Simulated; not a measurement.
**AgBr: Wannier functions and tight-binding models**

Where do the localised orbitals of AgBr sit, how far are they spread, and how do the settings change that? Plan: PBE, anion s p, 6×6×6; PBE, anion s p, 4×4×4; PBE, anion s p, 8×8×8; PBE, anion p, 6×6×6; PBE, metal d and anion p, 6×6×6; PBE, metal d, 6×6×6; r2SCAN, anion s p, 6×6×6; r2SCAN, metal d and anion p, 6×6×6; HSE06, anion s p, 6×6×6; HSE06, metal d and anion p, 6×6×6 (level, trial orbitals, Wannier mesh).

The COD entry's cell or inner coordinates are ideal or old and differ from later refinements, so a difference from it is no clean test against experiment.

Method: plane waves, PAW.

3 further runs of the same task are left out: 3 that didn't finish. Runs told in other sessions of the task aren't counted.

### Step 1. The system as given

It takes space group Fm-3m (No. 225, cubic). The conventional cell has a = 5.786 Å, b = 5.786 Å, c = 5.786 Å, α = 90.00°, β = 90.00°, γ = 90.00°. Ag (site symmetry m-3m) is surrounded by 6 Br at 2.89 Å. Br (site symmetry m-3m) has 6 Ag at 2.89 Å in its first shell of neighbours.

Structure file:

```cif
data_structure
_symmetry_space_group_name_H-M 'Fm-3m'
_symmetry_Int_Tables_number 225
_cell_length_a 5.7855
_cell_length_b 5.7855
_cell_length_c 5.7855
_cell_angle_alpha 90.000
_cell_angle_beta 90.000
_cell_angle_gamma 90.000
_cell_volume 193.65
loop_
_atom_site_label
_atom_site_type_symbol
_atom_site_symmetry_multiplicity
_atom_site_Wyckoff_symbol
_atom_site_fract_x
_atom_site_fract_y
_atom_site_fract_z
_atom_site_occupancy
Ag1 Ag 4 a 0.00000 0.00000 0.00000 1
Br1 Br 4 b 0.50000 0.00000 0.00000 1
```

The cell was relaxed beforehand with r2SCAN; those runs aren't shown.

### Step 2. PBE, anion s p, 6×6×6

File input.yaml:

```yaml
crystal:
  lattice:
    - [0.0, 2.8927622861, 2.8927622861]
    - [2.8927622861, 0.0, 2.8927622861]
    - [2.8927622861, 2.8927622861, 0.0]
  atoms:
    - { symbol: Ag, position: [0.0, 0.0, 0.0] }
    - { symbol: Br, position: [0.5, 0.5, 0.5] }
kpoints:
  mp_grid: { grid: [6, 6, 6] }
  band_path:
    path:
      - [[0.0, 0.0, 0.0], [0.5, 1.40913674306e-34, 0.5], [0.625, 0.25, 0.625]]
      - [[0.375, 0.375, 0.75], [0.0, 0.0, 0.0], [0.5, 0.5, 0.5], [0.5, 0.25, 0.75], [0.5, 1.40913674306e-34, 0.5]]
    npoints: 10
hamiltonian:
  xc: pbe
scf:
  occupations: { method: fixed }
  n_extra_bands: 6
output:
  forces: false
  stress: false
  eigenvalues: true
  wannier:
    kmesh: [6, 6, 6]
    projections: [{ species: Br, l: s, shell: 4 }, { species: Br, l: p, shell: 4 }]
    minimise: true
    write_hr: true
    conv_tol: 1.0e-08
    max_iter: 3000
```

Launch:

```
dft run input.yaml --threads 4 --pin off --max-ram 3686MiB --backend cpu --events-out ev --progress --plain --runs-dir out
```

The program printed:

```text
Warning: RAYON_NUM_THREADS=4 ignored (pool sized by the plan → 4); use --threads N
scf.n_extra_bands = 6 over 13 filled bands (N_el = 26.0): the run solves 19 bands
Engine: dft, aarch64-unknown-linux-gnu
Pseudopotentials: kind: paw
Pseudopotential: Ag, paw, valence charge 19, recommended cutoff 420 eV (normal), Ag.paw
Pseudopotential: Br, paw, valence charge 7, recommended cutoff 420 eV (normal), Br.paw
Functional definition: PBE
  parameter kappa = 0.804
  parameter beta = 0.06672455060314922
  exchange = pbe_x(kappa = kappa, mu = beta*pi^2/3)
  correlation = pbe_c(beta = beta)
Crystal: 2 atoms, lattice volume = 48.414 Å³
Basis set: ecut = 420 eV, 941 PW (Γ)
Bands: 19, of which v1, the nominal top of the filled ones, is band 13 counted from 1 (12 counted from 0)
Symmetry: 48 space group operations
Space group: Fm-3m (ITA 225), of the structure as read, at distance tolerance 3.6e-5 Å
k-points: 16 of 216
Non-local potential: Ag, projectors of the file, l = 0: 3, l = 1: 2, l = 2: 2, l = 3: 1
Non-local potential: Br, projectors of the file, l = 0: 2, l = 1: 2, l = 2: 2
PAW form: soft (Blöchl's): semilocal exchange-correlation on the pseudo side does not see the compensation charge
PAW one-centre angular grid: Ag, 590 points (default); XC on 64 Gauss nodes
PAW one-centre angular grid: Br, 110 points (default); XC on 64 Gauss nodes
Initial density: superposition of atomic densities (neutral atoms: chi_scale 0, normalization atom), corrected by the library's trained network
Initial wavefunctions: pseudopotential atomic-orbital guess
Functional: x = pbe(κ = 0.804, μ = 0.2195149727645171), c = pbe(β = 0.06672455060314922)
SCF iter   1: F=—  HF=-10374.358249 eV  |F-HF|=—  |Δ(HF+E_count)|=         —  Δρ=3.19e-4  dr2=2.64e-5  ethr=1.77e-3  ⟨swp⟩=5.0  Hψ=1225  notcnv=0  defer=60
preconditioner: auto → none  [insulator: Δε(μ)=0.676 eV  Ē_g=12.368 eV  n_scr=14 (ndim 8)  ℏωp=22.6 eV  f_vac=0.025  ε∞_Penn≈4.4]
SCF iter   2: F=—  HF=-10374.359987 eV  |F-HF|=—  |Δ(HF+E_count)|=   1.74e-3  Δρ=2.35e-4  dr2=1.39e-5  ethr=1.02e-7  ⟨swp⟩=4.5  Hψ=934  notcnv=0  defer=64
SCF iter   3: F=—  HF=-10374.360009 eV  |F-HF|=—  |Δ(HF+E_count)|=   2.12e-5  Δρ=1.12e-4  dr2=4.32e-6  ethr=5.35e-8  ⟨swp⟩=2.0  Hψ=485  notcnv=0  defer=62
SCF iter   4: F=—  HF=-10374.360013 eV  |F-HF|=—  |Δ(HF+E_count)|=   4.56e-6  Δρ=3.29e-5  dr2=2.37e-7  ethr=1.66e-8  ⟨swp⟩=2.0  Hψ=403  notcnv=0  defer=62
iter 5 did not close the SCF: its close was put off for the readings that it lacked (scf_convergence_deferred on its scf_iter line)
SCF iter   5: F=-10374.360014 eV  HF=-10374.360014 eV  |F-HF|=8.83e-9  |Δ(HF+E_count)|=   8.89e-7  Δρ=8.97e-6  dr2=3.30e-8  ethr=9.13e-10  ⟨swp⟩=2.0  Hψ=474  notcnv=0  defer=62
SCF iter   6: F=-10374.360014 eV  HF=-10374.360014 eV  |F-HF|=7.84e-10  |Δ(HF+E_count)|=   4.89e-9  Δρ=2.66e-6  dr2=2.89e-9  ethr=1.27e-10  ⟨swp⟩=7.2  Hψ=1388  notcnv=0
SCF 1 converged in 6 iterations: F = -10374.360014 eV  dr2 = 2.89e-9
NSCF: frozen V_eff on 62 k-points
NSCF: frozen V_eff on 19 k-points
the Wannier pass solved 19 of the 216 points of its mesh, and has the states at the others by symmetry: states obtained by the crystal's operations at points that were solved too leave a residual of 3.67e-13 eV (read by the count's bands and the next), within 4.17e-6 eV
SCF converged after 6 iterations
Free energy (F): -10374.360014 eV
Harris-Foulkes:  -10374.360014 eV  (|F-HF|=7.84e-10)
Internal energy: -10374.360014 eV  (E = F + TS)
E sigma→0 (E₀):  -10374.360014 eV
Fermi energy:    7.816324 eV
--- Per-component energies (eV) ---
  E_band       = -369.335274
  E_kinetic    = 661.288278
  E_local      = -3359.670854  (includes V_loc(G=0)·N_el)
  E_nonlocal   = 153.907387
  E_hartree    = 1469.580905
  E_xc         = -447.306733
  E_vxc        = -335.730826  (∫ρ·V_xc dr)
  E_paw        = -6152.112929  (= ΣΔE_a)
  E_vpaw       = -428.295141  (= ΣTr[D̂ρ^β])
  E_aug_tail   = 0.000312  (compensation charges beyond the density's cutoff)
  E_ewald      = -2700.046378
  E_smearing   = -0.000000  (= −TS)
  E_closure    = 0.000000  (closes the sum)
  Σ components = -10374.360014   (vs F -10374.360014, Δ=0.00e0)
--- Band table (eV; the first three rows and the last of 16) ---
  k-point 0: bands = ["-82.2006", "-45.7312", "-45.7312", "-45.7312", "-7.1157", "5.1159", "5.1159", "5.1165", "5.1165", "5.1165", "5.9663", "5.9663", "5.9663", "8.4940", "17.7457", "17.7457", "17.7457", "19.0032", "19.5101"]
  k-point 1: bands = ["-82.2006", "-45.7316", "-45.7313", "-45.7313", "-7.0176", "4.4824", "4.5569", "4.5569", "5.1860", "5.1860", "5.5686", "6.6386", "6.6386", "9.7803", "15.8793", "16.9573", "16.9573", "18.7582", "18.7582"]
  k-point 2: bands = ["-82.2006", "-45.7323", "-45.7314", "-45.7314", "-6.8085", "3.2438", "3.9916", "3.9916", "5.3303", "5.3303", "5.6474", "7.4610", "7.4610", "11.3149", "14.4225", "15.3027", "15.3027", "19.1050", "19.8446"]
  k-point 15: bands = ["-82.2005", "-45.7324", "-45.7320", "-45.7318", "-6.6458", "3.8410", "3.9539", "4.2840", "5.5039", "5.5049", "5.5228", "5.5853", "6.2482", "10.8336", "15.1049", "15.9763", "16.0456", "19.6945", "21.4327"]
Wannier search: line search 1 of at most 3000: gauge-dependent spread (as the search counts it) 1.9044790 Å², largest recent change 2.4e-2 Å² and fall left 1.3e-4 Å² against conv_tol 1.0e-8 Å², 0 stops escaped
```

It took 1.2 s on 4 threads of Arm Neoverse V1, shared host; peak memory 0.32 GiB.

wannier.win, as written (k points left out):

```
! dft wannier90 interface
! projections by site (counted from 0) and shell: 1 4S, 1 4P
! states of the run's bands (counted from 1): 5-5, combinations of 6-13
! their least projectability: 0.8137
num_bands = 4
num_wann  = 4
num_iter  = 2000
conv_tol = 1e-8
conv_window = 5
guiding_centres = true
write_hr = true

begin unit_cell_cart
Ang
  0.0  2.8927622861  2.8927622861
  2.8927622861  0.0  2.8927622861
  2.8927622861  2.8927622861  0.0
end unit_cell_cart

begin atoms_frac
Ag  0.0  0.0  0.0
Br  0.5  0.5  0.5
end atoms_frac

mp_grid = 6 6 6
```

wannier.win names the bands that the functions span: 5, combinations of 6-13 (counted from 1; 13 are filled). Combinations are drawn from entangled bands, so such a model needn't follow any one band.

The head of wannier.spreads.toml:

```toml
omega_i_ang2 = 10.675156280742769
omega_d_ang2 = 0.0024320172497814775
omega_od_ang2 = 1.1724071933740798
omega_total_ang2 = 11.84999549136663
least_projectability = 0.8136573893005069
b_vectors_match_mmn = true
n_iter = 30
converged = true
rejected_fitted_steps = 1
```

The functions (centres in Å, on-site energies from the top of the filled bands):

| n | x | y | z | spread (Å²) | on-site (eV) | nearest atoms | distance (Å) |
| --- | --- | --- | --- | --- | --- | --- | --- |
| 1 | 2.620 | 2.620 | 3.166 | 2.962 | -5.637 | Br2 | 0.47 |
| 2 | 3.166 | 3.166 | 3.166 | 2.963 | -5.637 | Br2 | 0.47 |
| 3 | 3.166 | 2.620 | 2.620 | 2.962 | -5.637 | Br2 | 0.47 |
| 4 | 2.620 | 3.166 | 2.620 | 2.962 | -5.637 | Br2 | 0.47 |

The largest hoppings ⟨m, 0|H|n, R⟩, one of each Hermitian pair (signs follow the phases of the functions):

| m | n | R | distance (Å) | t (eV) |
| --- | --- | --- | --- | --- |
| 3 | 4 | 0 0 0 | 0.77 | -2.971 |
| 1 | 3 | 0 0 0 | 0.77 | -2.971 |
| 2 | 3 | 0 0 0 | 0.77 | -2.971 |
| 1 | 4 | 0 0 0 | 0.77 | -2.971 |
| 2 | 4 | 0 0 0 | 0.77 | -2.970 |
| 1 | 2 | 0 0 0 | 0.77 | -2.970 |
| 4 | 3 | 1 -1 0 | 3.32 | -0.392 |
| 1 | 3 | 1 0 -1 | 3.32 | -0.392 |
| 1 | 4 | 0 1 -1 | 3.32 | -0.392 |
| 2 | 4 | 0 1 0 | 3.32 | -0.392 |
| 2 | 3 | 1 0 0 | 3.32 | -0.392 |
| 2 | 1 | 0 0 1 | 3.32 | -0.392 |
| 2 | 2 | 0 1 0 | 4.09 | 0.293 |
| 1 | 1 | 1 0 -1 | 4.09 | 0.293 |

Interpolated bands at the corners of the path, eV from the top of the filled bands:

| point | e1 | e2 | e3 | e4 |
| --- | --- | --- | --- | --- |
| Γ | -14.93 | -1.85 | -1.85 | -1.85 |
| X | -14.48 | -4.11 | -2.72 | -2.72 |
| U | -14.46 | -4.04 | -3.96 | -1.74 |
| K | -14.46 | -4.04 | -3.96 | -1.74 |
| Γ | -14.93 | -1.85 | -1.85 | -1.85 |
| L | -14.51 | -5.00 | -0.31 | -0.31 |
| W | -14.46 | -3.68 | -3.64 | -3.27 |
| X | -14.48 | -4.11 | -2.72 | -2.72 |

Along the path each interpolated band stays within 0.00, 0.60, 0.53, 0.64 eV of the nearest computed level, from the lowest band up.

### Step 3. PBE, anion s p, 4×4×4

Edit input.yaml of step 2 so:

```diff
@@ -25,3 +25,3 @@
   wannier:
-    kmesh: [6, 6, 6]
+    kmesh: [4, 4, 4]
     projections: [{ species: Br, l: s, shell: 4 }, { species: Br, l: p, shell: 4 }]
@@ -31 +31,5 @@
     max_iter: 3000
+  write_density: true
+  write_potential: true
+  elf: true
+  volumetric_format: npy
```

Launch:

```
dft run input.yaml --threads 4 --pin off --max-ram 3686MiB --backend cpu --events-out ev --progress --plain --runs-dir out
```

The program printed, cut to the lines that bear on the results:

```text
Warning: RAYON_NUM_THREADS=4 ignored (pool sized by the plan → 4); use --threads N
scf.n_extra_bands = 6 over 13 filled bands (N_el = 26.0): the run solves 19 bands
[...]
[... 4 set-up lines as earlier in the session ...]
[...]
Crystal: 2 atoms, lattice volume = 48.414 Å³
[...]
E sigma→0 (E₀):  -10374.360014 eV
Fermi energy:    7.816324 eV
[...]
--- Band table (eV; the first three rows and the last of 16) ---
  k-point 0: bands = ["-82.2006", "-45.7312", "-45.7312", "-45.7312", "-7.1157", "5.1159", "5.1159", "5.1165", "5.1165", "5.1165", "5.9663", "5.9663", "5.9663", "8.4940", "17.7457", "17.7457", "17.7457", "19.0032", "19.5101"]
[...]
Wannier search: line search 1 of at most 3000: gauge-dependent spread (as the search counts it) 1.7894558 Å², largest recent change 6.7e-3 Å² and fall left 2.1e-5 Å² against conv_tol 1.0e-8 Å², 0 stops escaped
```

It took 0.93 s on 4 threads of Arm Neoverse V1, shared host; peak memory 0.29 GiB.

wannier.win names the bands that the functions span: 5, combinations of 6-13 (counted from 1; 13 are filled). Combinations are drawn from entangled bands, so such a model needn't follow any one band.

The head of wannier.spreads.toml:

```toml
omega_i_ang2 = 8.093536308127689
omega_d_ang2 = 0.003373877471126774
omega_od_ang2 = 1.0614592982088122
omega_total_ang2 = 9.158369483807627
least_projectability = 0.8223542373273353
b_vectors_match_mmn = true
n_iter = 30
converged = true
rejected_fitted_steps = 0
```

The functions (centres in Å, on-site energies from the top of the filled bands):

| n | x | y | z | spread (Å²) | on-site (eV) | nearest atoms | distance (Å) |
| --- | --- | --- | --- | --- | --- | --- | --- |
| 1 | 2.609 | 3.176 | 3.176 | 2.290 | -5.629 | Br2 | 0.49 |
| 2 | 3.176 | 3.176 | 2.609 | 2.290 | -5.629 | Br2 | 0.49 |
| 3 | 2.609 | 2.609 | 2.609 | 2.290 | -5.629 | Br2 | 0.49 |
| 4 | 3.176 | 2.609 | 3.176 | 2.290 | -5.629 | Br2 | 0.49 |

Along the path each interpolated band stays within 0.01, 0.57, 0.71, 0.71 eV of the nearest computed level, from the lowest band up.

### Step 4. PBE, anion s p, 8×8×8

Edit input.yaml of step 3 so:

```diff
@@ -25,3 +25,3 @@
   wannier:
-    kmesh: [4, 4, 4]
+    kmesh: [8, 8, 8]
     projections: [{ species: Br, l: s, shell: 4 }, { species: Br, l: p, shell: 4 }]
@@ -31,5 +31 @@
     max_iter: 3000
-  write_density: true
-  write_potential: true
-  elf: true
-  volumetric_format: npy
```

Launch:

```
dft run input.yaml --threads 4 --pin off --max-ram 3686MiB --backend cpu --events-out ev --progress --plain --runs-dir out
```

The program printed, cut to the lines that bear on the results:

```text
Warning: RAYON_NUM_THREADS=4 ignored (pool sized by the plan → 4); use --threads N
scf.n_extra_bands = 6 over 13 filled bands (N_el = 26.0): the run solves 19 bands
[...]
[... 4 set-up lines as earlier in the session ...]
[...]
Crystal: 2 atoms, lattice volume = 48.414 Å³
[...]
E sigma→0 (E₀):  -10374.360014 eV
Fermi energy:    7.816324 eV
[...]
--- Band table (eV; the first three rows and the last of 16) ---
  k-point 0: bands = ["-82.2006", "-45.7312", "-45.7312", "-45.7312", "-7.1157", "5.1159", "5.1159", "5.1165", "5.1165", "5.1165", "5.9663", "5.9663", "5.9663", "8.4940", "17.7457", "17.7457", "17.7457", "19.0032", "19.5101"]
[...]
Wannier search: line search 1 of at most 3000: gauge-dependent spread (as the search counts it) 1.9313432 Å², largest recent change 3.6e-2 Å² and fall left 1.1e-4 Å² against conv_tol 1.0e-8 Å², 0 stops escaped
```

It took 1.8 s on 4 threads of Arm Neoverse V1, shared host; peak memory 0.39 GiB.

wannier.win names the bands that the functions span: 5, combinations of 6-13 (counted from 1; 13 are filled). Combinations are drawn from entangled bands, so such a model needn't follow any one band.

The head of wannier.spreads.toml:

```toml
omega_i_ang2 = 12.272238069760789
omega_d_ang2 = 0.002079125231692937
omega_od_ang2 = 1.1887482463516117
omega_total_ang2 = 13.463065441344094
least_projectability = 0.7920960815244557
b_vectors_match_mmn = true
n_iter = 33
converged = true
rejected_fitted_steps = 0
```

The functions (centres in Å, on-site energies from the top of the filled bands):

| n | x | y | z | spread (Å²) | on-site (eV) | nearest atoms | distance (Å) |
| --- | --- | --- | --- | --- | --- | --- | --- |
| 1 | 2.625 | 3.160 | 2.625 | 3.366 | -5.638 | Br2 | 0.46 |
| 2 | 3.160 | 3.160 | 3.160 | 3.366 | -5.638 | Br2 | 0.46 |
| 3 | 3.160 | 2.625 | 2.625 | 3.366 | -5.638 | Br2 | 0.46 |
| 4 | 2.625 | 2.625 | 3.160 | 3.366 | -5.638 | Br2 | 0.46 |

Along the path each interpolated band stays within 0.00, 0.57, 0.56, 0.71 eV of the nearest computed level, from the lowest band up.

(Part 1 of 3 ends here.)
